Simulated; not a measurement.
**GaSb: energy along a strain**

GaSb, F-43m, a = 6.214 Å. The program: PBE, PAW, 420 eV, Γ-centred 16×16×16 mesh on 2 atoms, Gaussian smearing 0.15 eV; no spin polarisation. Cell vectors (Å): 0.000 3.107 3.107; 3.107 0.000 3.107; 3.107 3.107 0.000. The cell is strained by x per cent times the pattern (1 1 0 0 0 0) in the order xx yy zz yz xz xy (engineering shears), with fractional coordinates held. y is the free energy over the start, V0 = 29.991 Å³/atom.

| x (%) | y (meV/atom) |
| --- | --- |
| -4.00 | 34.44 |
| -3.00 | 18.85 |
| -2.00 | 8.15 |
| -1.00 | 1.98 |
| 0.00 | 0.00 |
| 1.00 | ? |
| 2.00 | 7.35 |
| 3.00 | 16.09 |
| 3.50 | 21.60 |
| 4.00 | 27.83 |

Problem. Fit y = c2 x² + c3 x³ to the other rows, get the stiffness along the pattern, and predict the missing energy.

Solution. Least squares on the rows shown. y = 1.9443 x² − 0.051568 x³. The clamped-ion stiffness p·C·p = 2 × 19.44 eV × 160.2 / 29.991 Å³ = 208 GPa. At x = 1.00 the fit asked for gives 1.89 meV/atom. The run gave 1.89 meV/atom, the same to the digits shown.

Cost: 10 runs of about 2.6 core-minutes in all, on Intel Xeon 6975P-C (Granite Rapids) (shared hosts).